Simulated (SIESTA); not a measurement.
Crystal: YSe.

```xyz
2
Lattice="0.0000 2.8515 2.8515 2.8515 0.0000 2.8515 2.8515 2.8515 0.0000" Properties=species:S:1:pos:R:3 pbc="T T T"
Y     2.8515    2.8515    2.8515
Se    0.0000    0.0000    0.0000
```

* Program: SIESTA 5.4.2
* Task: single point
* Functional: PBE
* Potentials or basis: PseudoDojo 0.4 standard (PBE files)
* Basis: DZP (energy shift 0.003 Ry; two zetas on semicore shells)
* Grid cutoff: 800 Ry
* Energy shift: 0.003 Ry
* k mesh: 8 × 8 × 8
* Occupations: fermi-dirac, width 0.05 eV
* Spin: no spin polarisation

On this cell: pressure 4.1 GPa; largest force zero by symmetry; band gap on the k mesh none (metal or under the smearing width).

The same run follows on a disturbed copy (atoms moved at random, drawn with an rms of 0.05 Å):

```xyz
2
Lattice="0.0000 2.8515 2.8515 2.8515 0.0000 2.8515 2.8515 2.8515 0.0000" Properties=species:S:1:pos:R:3 pbc="T T T"
Y     2.8639    2.8707    2.8731
Se    0.0629    0.0015    0.0346
```

Question: What changes?

Answer: The energy (extrapolated to zero smearing) moves by +5.9 meV/atom; pressure 4.2 GPa; largest force 0.428 eV/Å; band gap on the k mesh none (metal or under the smearing width).

Forces on the atoms (eV/Å):
```
Y    0.393 -0.136  0.100
Se  -0.394  0.136 -0.099
```

Stress tensor (GPa, compression positive):
```
 4.41  0.04 -0.02
 0.04  4.11  0.01
-0.02  0.01  4.08
```

Caveats: the basis of atomic orbitals isn't converged, which shifts pressures, moduli and gaps.

Of two timed runs behind this (PBE single point; inputs of 2 atoms), the shorter took 68 s of wall time and the longer 72 s, on one thread of Arm Neoverse V1. Launch command of the longer: `siesta < YSe.fdf > YSe.out 2>&1`. The hosts were shared, so the times are rough.
